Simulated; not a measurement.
Runs of the program on Bi. Symmetry: P2/m, No. 10, monoclinic system. Conventional cell: a = 3.238 Å, b = 3.222 Å, c = 6.444 Å, α = 90.00°, β = 90.72°, γ = 90.00°. Bi (site symmetry m) is surrounded by 6 Bi at 3.22 to 3.24 Å. This isn't the form of Bi at room conditions, which is rhombohedral.

```csv
level,cell,target pressure (GPa),gap on the mesh (eV),pressure (GPa),relaxed volume (Å³/atom)
PBEsol,relaxed to 10 GPa,10,none,10.0,-
PBEsol,relaxed to 30 GPa,30,none,30.0,-
PBEsol+D3(BJ),relaxed,-,none,0.0,(a)
PBEsol,relaxed,-,none,0.0,33.23
PBEsol+D3(BJ)-ATM,relaxed,-,none,0.0,31.05
PBEsol,relaxed,0,none,0.0,33.23
PBEsol,relaxed to 20 GPa,20,none,20.0,-
PBEsol,relaxed to 2 GPa,2,none,2.0,-
PBEsol,relaxed to 5 GPa,5,none,5.0,-
PBEsol+D4,relaxed,-,none,0.0,31.53
```

Alike in all rows: task relaxation of cell and atoms; potentials or basis built-in PAW; no spin polarisation; k mesh 8 × 8 × 4; cutoff (eV) 420; smearing fermi-dirac 0.05 eV.

Fill in the values left out.

(a) 30.88.

Caveats: the plane-wave basis is chosen anew once the cell has moved, so the energies of steps on either side of that aren't comparable; spin-orbit coupling is left out, which moves the levels of the heavy elements; the PAW data sets come from PBE, with cores solved anew for the run's functional, which leaves a small shift of forces and pressure; the volume moved by over 15 % (some runs); pairwise dispersion overbinds metals, which lowers pressure and volume (some runs).

A k mesh can miss the band edges, and the runs leave out spin-orbit coupling on Bi.

A gap of «none» marks a metal or a gap under the smearing width.

Run times: 10 timed runs behind this (inputs of 2 atoms) took 34 to 95 s of wall time each (median 48 s), on 2 threads of Arm Neoverse V1. Among them: PBEsol+D4 cell relaxation, 46 s; PBEsol+D3(BJ) cell relaxation, 50 s; PBEsol cell relaxation (7 runs), 34 to 95 s each. Launch command: `dft run input.yaml --threads 2 --pin off --max-ram 5632MiB --backend cpu --events-out ev --progress --plain --runs-dir out`. This isn't a like-for-like benchmark. The hosts were shared with other jobs. The program was a development build.
